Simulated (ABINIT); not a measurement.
Crystal: Ta2Se.

```
CELL_PARAMETERS angstrom
3.37500 0.00000 0.00000
0.00000 3.37500 0.00000
0.00000 0.00000 9.83200
ATOMIC_POSITIONS crystal
Ta 0.00000 0.50000 0.92240
Ta 0.50000 0.00000 0.07760
Ta 0.00000 0.50000 0.24470
Ta 0.50000 0.00000 0.75530
Se 0.00000 0.50000 0.63350
Se 0.50000 0.00000 0.36650
```

| Quantity | Value |
| --- | --- |
| Program | ABINIT 10.8.3 (patched build) |
| Task | relaxation of cell and atoms |
| Functional | LDA |
| Potentials or basis | JTH PAW LDA v2.0 |
| Cutoff | 517 eV |
| k mesh | 5 × 5 × 2 |
| Occupations | fermi-dirac, width 0.05 eV |
| Spin | no spin polarisation |

At the start: pressure -6.7 GPa; volume 18.67 Å³/atom.

Question: Where does the relaxation end?

Answer: Over 10 steps the energy falls by 16.0 meV/atom and the volume is 17.99 Å³/atom (-3.6 %); space group P4/nmm (No. 129, to 0.05 Å).

The path:
```
step  energy change (eV)  largest force (eV/Å)  pressure (GPa)  volume (Å³)
   1              0.0000                0.3945           -6.73       111.99
   2             -0.0750                0.2021           -3.16       109.70
   3             -0.0759                0.7416            0.24       107.68
   4             -0.0923                0.2298           -0.98       108.47
   5             -0.0944                0.1712           -0.56       108.23
   6             -0.0962                0.0169           -0.02       107.93
   7             -0.0963                0.0051            0.02       107.92
   8             -0.0963                0.0034            0.02       107.93
   9             -0.0963                0.0029            0.01       107.95
  10             -0.0963                0.0014           -0.01       107.96
```

Final structure:
```
CELL_PARAMETERS angstrom
3.33420 0.00000 0.00000
0.00000 3.33420 0.00000
0.00000 0.00000 9.71145
ATOMIC_POSITIONS crystal
Ta 0.00000 0.50000 0.92364
Ta 0.50000 0.00000 0.07636
Ta 0.00000 0.50000 0.24382
Ta 0.50000 0.00000 0.75618
Se 0.00000 0.50000 0.63451
Se 0.50000 0.00000 0.36549
```

Caveat: the k mesh is coarse (spacing up to 0.37 Å⁻¹), so the values aren't converged.

The LDA cell relaxation behind this (6 atoms in its input) took 12 min of wall time on one thread of Arm Neoverse V1. The command was `abinit run.abi > log 2>&1`. The host was shared with other jobs.
